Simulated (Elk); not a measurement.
# AlNi: the cost of one run

Program: Elk 11.2.3 (patched build). Level of theory: DFT LDA, all-electron APW+lo, scalar-relativistic unless said. These are calculated values, not measurements.

3 further runs of the same task are left out: 3 set aside as unsound or not needed.

### 1 The structure to begin with

It takes space group Pm-3m (No. 221, cubic). Conventional cell: a = 2.881 Å, b = 2.881 Å, c = 2.881 Å, α = 90.00°, β = 90.00°, γ = 90.00°. Around Al (site symmetry m-3m) lie 8 Ni at 2.50 Å. Ni (site symmetry m-3m) is surrounded by 8 Al at 2.50 Å.

Structure file:

```
CELL_PARAMETERS angstrom
2.88100 0.00000 0.00000
0.00000 2.88100 0.00000
0.00000 0.00000 2.88100
ATOMIC_POSITIONS crystal
Al 0.00000 0.00000 0.00000
Ni 0.50000 0.50000 0.50000
```

Cartesian axes are those of the input's lattice vectors. The structure goes back to a database entry.

### 2 Reference run, ground state, Elk

elk.in

```
tasks
  0

xctype
  3

rgkmax
  7.5

gmaxvr
  14.0

lmaxapw
  9

lmaxo
  7

lmaxi
  2

nrmtscf
  1.5

lradstp
  4

nempty
  5

epspot
  1e-06

epsengy
  0.0001

maxscl
  150

swidth
  0.001

sppath
  './'

avec
  5.44430096505 0.00000000000 0.00000000000
  0.00000000000 5.44430096505 0.00000000000
  0.00000000000 0.00000000000 5.44430096505

atoms
  2
  'Al.in'
  1
  0.000000000000 0.000000000000 0.000000000000   0.000 0.000 0.000
  'Ni.in'
  1
  0.500000000000 0.500000000000 0.500000000000   0.000 0.000 0.000

ngridk
  10 10 10
```

The species files are Elk's own, with muffin-tin radii of Al 2.07, Ni 2.26 bohr and local orbitals added for Al d.

Command:

```
OMP_NUM_THREADS=1 elk
```

**Question.** How long does this run take on 1 thread of Arm Neoverse V2, shared host, and how much memory does it need?

About 9.4 s, with a peak of 0.05 GiB.
